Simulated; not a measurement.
One relaxed cell of Li₃Sb at several levels

A database entry relaxed whole under r2SCAN at zero pressure (Fm-3m, No. 225):

```yaml
crystal:
  lattice:
    - [0.00000, 3.27246, 3.27246]
    - [3.27246, 0.00000, 3.27246]
    - [3.27246, 3.27246, 0.00000]
  atoms:
    - { symbol: Li, position: [0.25000, 0.25000, 0.25000] }
    - { symbol: Li, position: [0.75000, 0.75000, 0.75000] }
    - { symbol: Li, position: [0.50000, 0.50000, 0.50000] }
    - { symbol: Sb, position: [0.00000, 0.00000, 0.00000] }
```

Its volume is 17.52 Å³ an atom, -1.3 % against the entry's 17.75, which is old or was flagged in a check.

Single points on this cell with plane-wave PAW DFT (r2SCAN 500 eV, hybrids 420 eV; fermi-dirac occupations of width 0.020 eV; no moments): r2SCAN on a 8×8×8 Γ-centred mesh; r2SCAN with spin-orbit coupling on a 8×8×8 Γ-centred mesh; HSE06 on a 6×6×6 Γ-centred mesh; PBE0 on a 6×6×6 Γ-centred mesh.

Task: What does each level give for gap and charges?

Result: The runs give:

```csv
level,"gap (eV), or kind",pressure (GPa),Bader charge of Li (e),Bader charge of Sb (e)
r2SCAN,1.10,0.0,+0.86,-2.58
r2SCAN with spin-orbit coupling,0.91,0.0,+0.86,-2.58
HSE06,1.19,-0.5,+0.85,-2.55
PBE0,1.81,-0.5,+0.85,-2.55
```

Under r2SCAN the gap is 1.10 eV, over mesh and band path. HSE06 moves it by +0.09 eV and PBE0 by +0.70 eV; PBE0 keeps its exact exchange at long range, which widens the gap over HSE06's by 0.61 eV on their common mesh. Spin-orbit coupling moves the r2SCAN gap by -0.19 eV, which the hybrid values lack.

Caveats: the relaxation kept the start's symmetry; HSE06 is read on its mesh and at the zone's corners, PBE0 on its mesh alone; hybrid pressures are good to a few tenths of a GPa; pressure is positive in compression.

Run times: 5 timed runs behind this (inputs of 4 atoms) needed 12 s to 1.8 min of wall time each (median 39 s), on 2 threads of Arm Neoverse V1. Launch command: `dft run input.yaml --threads 2 --pin off --max-ram 5632MiB --backend cpu --events-out ev --progress --plain --runs-dir out`. The hosts were shared, so the times are rough. The program was a development build.
